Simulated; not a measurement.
**TaRu: how the axes shrink under pressure**

TaRu, P4/mmm, a = 3.023 Å, c = 3.387 Å. The structure is a COD entry; whether it is the stable form wasn't checked. The program: PBEsol, PAW, 420 eV, Γ-centred 14×14×12 mesh on 2 atoms, Gaussian smearing 0.10 eV; no spin polarisation. Cell and atoms are relaxed at each pressure, and no other structure is tried, so the rows at high pressure may lie past a change of phase. y = 100 ln(c/c0) with c0 = 3.3872 Å, so nearly a change in per cent. The pressures are the targets, met within 0.01 GPa.

| P (GPa) | y | 100 ln(a/a0) |
| --- | --- | --- |
| -2.0 | 0.25 | 0.25 |
| 0.0 | 0.00 | 0.00 |
| 2.0 | -0.28 | -0.22 |
| 5.0 | ? | ? |
| 10.0 | -1.15 | -1.12 |
| 20.0 | -2.15 | -2.10 |
| 40.0 | -3.90 | -3.76 |

Task: Fit y = c1 P + c2 P² to the other rows, give the linear compressibility along c, and predict the missing y.

Result: Least squares on the rows shown. y = −0.1194 P + 0.0005504 P². The linear compressibility along c is −c1/100 = 1.19 per TPa, against 1.17 along a from the same fit to the last column (its missing entry is -0.58): the crystal is about as stiff along both at low pressure. The runs next to zero pressure give 1.31 and 1.17, so a parabola over the whole range misstates the start. With a term in P³ added, the coefficient of P becomes -0.1268, 6 % more, which shows how far this figure hangs on the form. At P = 5.0 the fit asked for gives -0.58. The run gave -0.60, so the fit is 0.02 too high, within the rms miss on the fitted rows (0.02).

Spin–orbit coupling is left out, which can shift energies with elements as heavy as these.

Cost: 7 of the runs behind this (inputs of 2 atoms) took 11 to 78 s of wall time each (median 13 s), on one thread of AMD EPYC 9R45 (Zen 5) or Arm Neoverse N1. For example: PBEsol cell relaxation, 78 s. Launch command of the longest: `dft run input.yaml --threads 1 --pin off --max-ram 1331MiB --backend cpu --events-out ev --progress --plain --runs-dir out`. The hosts were shared, and the program was a development build.
